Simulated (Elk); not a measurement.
Zr: the change of largest V_zz with volume scale

All-electron APW+lo DFT of a crystal at fixed atoms, scaled to volume_scale times the given cell; pressure positive in compression, energy less spherical unpolarised free atoms, largest_vzz the field gradient of largest size among the nuclei. The results are calculated, by Elk 11.2.3 patched.

The cell before it is scaled or strained (space group P6_3/mmc, No. 194):
```
CELL_PARAMETERS angstrom
3.23200 0.00000 0.00000
-1.61600 2.79900 0.00000
0.00000 0.00000 5.14700
ATOMIC_POSITIONS crystal
Zr 0.33333 0.66667 0.25000
Zr 0.66667 0.33333 0.75000
```

Settings of every row: method all-electron APW+lo; functional PBE; relativity scalar; k mesh 10x10x6; filling fermi-dirac; smearing width 0.0816 eV; radius times cutoff 8; density cutoff 16 1/bohr; wave l max 10; potential l max 7; inner l max 3; radial mesh scale 2; empty states per atom 8; radial step 4; loop limit 120; point nuclei yes; added local orbitals none.

Atom:
```csv
element,start moment (sign of the seed field),sphere radius (Å)
Zr,0,1.3759
Zr,0,1.3759
```

Limits: no gap: field gradients move with the k mesh.

```csv
row,volume scale,V (Å³/atom),largest V_zz (1e21 V/m^2)
1,0.94,21.884,4.56
2,0.95,22.117,4.494
3,0.96,22.35,4.426
4,0.98,22.815,4.286
5,0.99,23.048,4.213
6,1,23.281,?
7,1.01,23.514,4.064
8,1.02,23.746,3.988
9,1.04,24.212,3.835
10,1.05,24.445,3.759
11,1.06,24.678,3.682
```

Question: what largest V_zz should row 6 give?

Worked fit of largest V_zz. Take t = volume scale − 1. The shown rows have t = -0.06, -0.05, -0.04, -0.02, -0.01, 0.01, 0.02, 0.04, 0.05, 0.06. Least squares give largest V_zz = 4.1389 − 7.349 × t − 5 × t² 1e21 V/m^2; a straight line predicts inner rows, each left out in turn, worse (root mean square 0.0065 against 0.0018 1e21 V/m^2). The rows lie off it by -0.002, 0.000, 0.001, 0.002, 0.001, -0.001, -0.002, -0.002, 0.000, 0.002. The withheld row has t = 0, so the fit gives 4.1389 − 7.349 × (0) − 5 × (0)² = 4.139 1e21 V/m^2.

The calculation gave 4.139 1e21 V/m^2. The fit meets it to the printed digit.

Run times: 11 timed runs behind this (inputs of 2 atoms) took 37 to 70 s of wall time each (median 39 s), on one thread of Arm Neoverse N1. Launch command: `OMP_NUM_THREADS=1 elk`. The hosts were shared, so the times are rough.
